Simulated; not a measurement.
Set up this calculation, as the native input.

```
Task                : single point
Functional          : PBE
Potentials or basis : built-in PAW
Cutoff              : 420 eV (not typed: the program's choice for these potentials)
k mesh              : 3 × 7 × 7
Occupations         : fermi-dirac, width 0.05 eV
Spin                : no spin polarisation
```

The system is MgCl2.

```
CELL_PARAMETERS angstrom
9.55426 0.00000 0.00000
0.00000 3.91788 2.12375
0.00000 -3.91788 2.12375
ATOMIC_POSITIONS crystal
Cl 0.75235 0.73104 0.36056
Cl 0.00332 0.06970 0.07211
Cl 0.50182 0.08133 0.07186
Cl 0.24832 0.36462 0.73843
Mg 0.74699 0.05482 0.00936
Mg 0.25095 0.01312 0.04583
```

The cell comes from a database or a generator and needn't be the stable form of this composition.

The cell isn't the ideal one: atoms moved at random, drawn with an rms of 0.05 Å.

One way to write it, as run:

input.yaml

```yaml
crystal:
  lattice:
    - [9.554263, 0.0, 0.0]
    - [0.0, 3.917877, 2.123746]
    - [0.0, -3.917877, 2.123746]
  atoms:
    - { symbol: Cl, position: [0.752348, 0.731037, 0.360559] }
    - { symbol: Cl, position: [0.003316, 0.069702, 0.072112] }
    - { symbol: Cl, position: [0.501819, 0.081334, 0.071861] }
    - { symbol: Cl, position: [0.248319, 0.364625, 0.738426] }
    - { symbol: Mg, position: [0.74699, 0.054821, 0.009355] }
    - { symbol: Mg, position: [0.250952, 0.01312, 0.045831] }
hamiltonian:
  xc: pbe
  pseudopotentials: { kind: paw }
kpoints:
  mp_grid: { grid: [3, 7, 7] }
scf:
  occupations: { method: fermi_dirac, width: 0.05 }
output:
  forces: true
  stress: true
  eigenvalues: true
```

Potentials or basis: built-in PAW.

Run with:

```bash
$ dft run input.yaml --threads 2 --pin off --max-ram 5120MiB --backend cpu --events-out ev --progress --plain --runs-dir out
```

Results of the run:

```json
{
  "Pressure": "0.2 GPa",
  "Largest force": "0.459 eV/Å",
  "Band gap on the k mesh": "3.39 eV, indirect (least direct gap 3.74 eV)"
}
```

Caveat: odd divisions of the mesh miss points on the zone boundary, where band edges often lie, so the gap on the mesh can be too wide.

It took 4.8 s on 2 threads of AMD EPYC 9R45 96-Core Processor (Zen 5), on a shared host, peak memory 0.58 GiB.
